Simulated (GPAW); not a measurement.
# Li3Hg (Fm-3m) in GPAW: convergence with convergence criteria

Aim: find how far convergence criteria must go before the results for Li3Hg settle, at PBE. This setting moves, with any that are tied to it; all else stays.

Program: GPAW 26.7.0. These are calculated values, not measurements. Logs are shortened: lines on timing, memory, paths and dates and some standing lists are left out, and cuts for length are marked. The log counts tension as positive stress, the text compression.

## Step 1: The structure

The structure is cubic, space group Fm-3m (No. 225). Conventional cell: a = 6.561 Å, b = 6.561 Å, c = 6.561 Å, α = 90.00°, β = 90.00°, γ = 90.00°. Around Hg (site symmetry m-3m) lie 8 Li at 2.84 Å. Around Li (site symmetry m-3m) lie 8 Li at 2.84 Å. Li (site symmetry -43m) is surrounded by 4 Hg at 2.84 Å and 4 Li at 2.84 Å.

## Step 2: With convergence criteria density=0.001 energy=0.01 eigenstates=0.0001

run.py reads:

```python
from ase import Atoms
from ase.dft.bandgap import bandgap
from ase.io import write
from ase.units import GPa
from gpaw import GPAW, PW

atoms = Atoms(['Hg', 'Li', 'Li', 'Li'],
              cell=[[0.0, 3.2805, 3.2805],
                    [3.2805, 0.0, 3.2805],
                    [3.2805, 3.2805, 0.0]],
              scaled_positions=[[0.0, 0.0, 0.0],
                                [0.5, 0.5, 0.5],
                                [0.75, 0.75, 0.75],
                                [0.25, 0.25, 0.25]],
              pbc=True)

calc = GPAW(mode=PW(800),
            xc='PBE',
            kpts={'size': (7, 7, 7), 'gamma': True},
            occupations={'name': 'fermi-dirac', 'width': 0.05},
            nbands=18,
            convergence={'density': 0.001, 'energy': 0.01, 'eigenstates': 0.0001},
            maxiter=100,
            txt='gpaw.txt')
atoms.calc = calc
energy = atoms.get_potential_energy()
forces = atoms.get_forces()
stress = atoms.get_stress()
calc.write('gs.gpw')
write('result.traj', atoms)
print(f'Energy: {energy:.6f} eV')
print('Forces (eV/A):')
print(forces.round(4))
print('Stress (GPa):', (stress / GPa).round(3))
print('Fermi level:', round(calc.get_fermi_level(), 4), 'eV')
print(f'Gap: {bandgap(calc)[0]:.4f} eV, direct: {bandgap(calc, direct=True)[0]:.4f} eV')
```

Potentials or basis: GPAW PAW data sets (gpaw-data 1.2.1), pw.

Command:

```bash
> OMP_NUM_THREADS=1 python run.py
```

It took 19 s on 1 thread of Arm Neoverse V1, shared host; peak memory 0.21 GiB.

What came out:

```
Free energy            : -7.7610 eV
Pressure               : 0.0 GPa
Band gap on the k mesh : none (metal or under the smearing width)
```

## Step 3: With convergence criteria default

Changes to run.py since step 2:

```diff
@@ -21,3 +21,2 @@
             nbands=18,
-            convergence={'density': 0.001, 'energy': 0.01, 'eigenstates': 0.0001},
             maxiter=100,
```

Potentials or basis: GPAW PAW data sets (gpaw-data 1.2.1), pw.

Command:

```bash
> OMP_NUM_THREADS=1 python run.py
```

It took 25 s on 1 thread of Arm Neoverse V1, shared host; peak memory 0.21 GiB.

The run converged. Its results:

- Free energy: -7.7610 eV
- Pressure: 0.1 GPa
- Band gap on the k mesh: none (metal or under the smearing width)

## Step 4: With convergence criteria density=1e-05 energy=1e-05

Changes to run.py since step 3:

```diff
@@ -21,2 +21,3 @@
             nbands=18,
+            convergence={'density': 1e-05, 'energy': 1e-05},
             maxiter=100,
```

Command:

```bash
> OMP_NUM_THREADS=1 python run.py
```

Run time: 24 s. Hardware: 1 thread of Arm Neoverse V1, shared host; peak memory 0.21 GiB.

It converged, with:

| Property | Result |
| --- | --- |
| Free energy | -7.7610 eV |
| Pressure | 0.1 GPa |
| Band gap on the k mesh | none (metal or under the smearing width) |

## Step 5: With convergence criteria density=1e-05 forces=0.0001

Changes to run.py since step 4:

```diff
@@ -21,3 +21,3 @@
             nbands=18,
-            convergence={'density': 1e-05, 'energy': 1e-05},
+            convergence={'density': 1e-05, 'forces': 0.0001},
             maxiter=100,
```

Command:

```bash
> OMP_NUM_THREADS=1 python run.py
```

Wall time 26 s (1 thread of Arm Neoverse V1, shared host); peak memory 0.21 GiB.

The run converged. Its results:

```yaml
Free_energy: -7.7610 eV
Pressure: 0.1 GPa
Band_gap_on_the_k_mesh: none (metal or under the smearing width)
```

## Step 6: With convergence criteria density=1e-06 energy=1e-06 eigenstates=1e-10

Changes to run.py since step 5:

```diff
@@ -21,3 +21,3 @@
             nbands=18,
-            convergence={'density': 1e-05, 'forces': 0.0001},
+            convergence={'density': 1e-06, 'energy': 1e-06, 'eigenstates': 1e-10},
             maxiter=100,
```

Potentials or basis: GPAW PAW data sets (gpaw-data 1.2.1), pw.

Command:

```bash
> OMP_NUM_THREADS=1 python run.py
```

gpaw.txt:

```text
__  _  _
 | _ |_)|_||  |
 |__||  | ||/\| - 26.7.0

Input parameters:
  mode=PW(ecut=800.0),
  convergence={'density': 1e-06, 'energy': 1e-06, 'eigenstates': 1e-10},
  kpts=MonkhorstPack(size=(7, 7, 7), gamma=True),
  maxiter=100,
  nbands=18,
  occupations=Occupations(name='fermi-dirac', width=0.05),
  xc=XC(name='PBE')

Diagonalizing LCAO Hamiltonian
Converting LCAO to pw mode

                      Li

                 Li

            Li

       Hg

Atoms  # Å, Bohr magnetons
|   | symbol |        x |        y |        z |    initial magnetic moments |
|---|--------|----------|----------|----------|-----------------------------|
| 0 |     Hg | 0.000000 | 0.000000 | 0.000000 | ( 0.0000,  0.0000,  0.0000) |
| 1 |     Li | 3.280500 | 3.280500 | 3.280500 | ( 0.0000,  0.0000,  0.0000) |
| 2 |     Li | 4.920750 | 4.920750 | 4.920750 | ( 0.0000,  0.0000,  0.0000) |
| 3 |     Li | 1.640250 | 1.640250 | 1.640250 | ( 0.0000,  0.0000,  0.0000) |

Unit cell  # Å
| periodic |        x |        y |        z |  lengths |    angles |
|----------|----------|----------|----------|----------|-----------|
|      yes | 0.000000 | 3.280500 | 3.280500 | 4.639328 | 60.000000 |
|      yes | 3.280500 | 0.000000 | 3.280500 | 4.639328 | 60.000000 |
|      yes | 3.280500 | 3.280500 | 0.000000 | 4.639328 | 60.000000 |

Number of symmetries: 48
Symmetry operations  # r_c * U_cc + t_c -> r_c
|    | kind |            matrix            |
|----|------|------------------------------|
|  0 |  σ   |  1, 0, 0,  1, 0,-1,  1,-1, 0 |
|  1 |  C2  |  1, 0, 0,  1,-1, 0,  1, 0,-1 |
|  2 |  E   |  1, 0, 0,  0, 1, 0,  0, 0, 1 |
|  3 |  σ   |  1, 0, 0,  0, 0, 1,  0, 1, 0 |
|  4 |  C4  |  1, 0,-1,  1, 0, 0,  1,-1, 0 |
|  5 |  S6  |  1, 0,-1,  1,-1, 0,  1, 0, 0 |
|  6 |  σ   |  1, 0,-1,  0, 1,-1,  0, 0,-1 |
|  7 |  C3  |  1, 0,-1,  0, 0,-1,  0, 1,-1 |
|  8 |  S6  |  1,-1, 0,  1, 0, 0,  1, 0,-1 |
|  9 |  C4  |  1,-1, 0,  1, 0,-1,  1, 0, 0 |
| 10 |  C3  |  1,-1, 0,  0,-1, 1,  0,-1, 0 |
[... 136 lines left out ...]
  Converge bands: occupied
  niter=2

density mixing:
  MSR1-Mixer
  Pratt-step length: 0.05
  Maximum mixing coefficient: 0.75
  Old densities: 10
  SVD Regularization: 0.005
  Good broyden scale: 1.0
  Trust region scale: 1.0
  Backstep threshold: 4.0
  History deletion threshold: 6.0
  Fourier metric: weight=20.0, sigma=0.015

occupation numbers:
  Fermi-Dirac:
    width: 0.0500  # eV

poisson solver:
  ecut: 6400.0  # eV

xc functional:
  name: PBE with 2 nearest neighbor stencil

convergence criteria:
- Maximum integral of absolute [dens]ity change: 1e-06 electrons / valence electron
- Maximum [total energy] change in last 3 cyles: 1e-06 eV / valence electron
- Maximum integral of absolute [eigenst]ate change: 1e-10 eV^2 / valence electron
maximum number of iterations: 100

SCF iterations
|iter     | |      energy | eigst |  dens |
|---------|-|-------------|-------|-------|
|iter:   1| |   -8.954034 | +0.24 |       |
|iter:   2| |   -8.605955 | -1.94 | -1.07 |
|iter:   3| |   -7.742215 | -1.46 | -1.14 |
|iter:   4| |   -7.737893 | -2.81 | -1.74 |
|iter:   5| |   -7.751807 | -2.44 | -1.98 |
|iter:   6| |   -7.752425 | -3.98 | -2.90 |
|iter:   7| |   -7.752624 | -4.39 | -3.33 |
|iter:   8| |   -7.752638 | -5.29 | -3.70 |
|iter:   9| |   -7.752639c| -6.38 | -4.27 |
|iter:  10| |   -7.752639c| -7.88 | -5.35 |
|iter:  11| |   -7.752639c| -9.05 | -5.74 |
|iter:  12| |   -7.752639c| -9.86 | -6.13c|
|iter:  13| |   -7.752639c|-10.62c| -7.02c|

Converged in 13 steps
Energy contributions relative to reference atoms: (reference = -533764.142188)

Energy contributions:
  Kinetic:          16.834657
  Coulomb:         -12.069947
  Zero:             -2.060008
  External:          0.000000
  Xc:              -10.448979
  Entropy:          -0.016723
  Spinorbit:         0.000000
  ----------------------------
  Free energy:      -7.761001
  Extrapolated:     -7.752639

dipole moment: (-23.058170, -23.058170, -23.058170)  # |e|*Ang

Fermi level: 3.106
Eigenvalues  # (at kpt = [0.000, 0.000, 0.000])
| band index |      eig [eV] | occ [0-2] |
|------------|---------------|-----------|
|          0 |       -60.678 |     2.000 |
|          1 |       -60.678 |     2.000 |
|          2 |       -60.678 |     2.000 |
|          3 |        -4.174 |     2.000 |
|          4 |        -4.174 |     2.000 |
|          5 |        -4.174 |     2.000 |
[... 10 lines left out ...]
|         16 |         8.889 |     0.000 |
|         17 |         8.889 |     0.000 |

No gap
No difference between direct/indirect transitions

Forces  # eV/Ang
|        x |        y |       z |
|----------|----------|---------|
| -0.00000 |  0.00000 | 0.00000 |  # Hg   0
|  0.00000 |  0.00000 | 0.00000 |  # Li   1
|  0.00000 |  0.00000 | 0.00000 |  # Li   2
|  0.00000 | -0.00000 | 0.00000 |  # Li   3

Stress tensor  # eV/Ang^3
|         x |         y |         z |
|-----------|-----------|-----------|
| -0.000418 |  0.000000 |  0.000000 |
|  0.000000 | -0.000418 | -0.000000 |
|  0.000000 | -0.000000 | -0.000418 |

# Writing to gs.gpw (mode='')
```

stdout:

```text
Energy: -7.752639 eV
Forces (eV/A):
[[-0.  0.  0.]
 [ 0.  0.  0.]
 [ 0.  0.  0.]
 [ 0. -0.  0.]]
Stress (GPa): [-0.067 -0.067 -0.067 -0.     0.     0.   ]
Fermi level: 3.1058 eV
Gap: 0.0000 eV, direct: 0.0000 eV
```

It took 31 s on 1 thread of Arm Neoverse V1, shared host; peak memory 0.21 GiB.

Results:

| Quantity | Value |
| --- | --- |
| Free energy | -7.7610 eV |
| Pressure | 0.1 GPa |
| Band gap on the k mesh | none (metal or under the smearing width) |

## Step 7: Result

| convergence criteria | energy less the tightest run, at zero smearing (meV/atom) | SCF cycles | CPU time (s) | peak memory (GiB) |
| --- | --- | --- | --- | --- |
| density=0.001 energy=0.01 eigenstates=0.0001 | 0.00 | 7 | 19 | 0.21 |
| default | 0.00 | 10 | 25 | 0.21 |
| density=1e-05 energy=1e-05 | 0.00 | 10 | 24 | 0.21 |
| density=1e-05 forces=0.0001 | 0.00 | 11 | 26 | 0.21 |
| density=1e-06 energy=1e-06 eigenstates=1e-10 | 0.00 | 13 | 31 | 0.21 |

Against the tightest run, the energy stays within 1 meV/atom from density=0.001 energy=0.01 eigenstates=0.0001 on. The tightest run that finished is the yardstick and may itself not be fully converged.
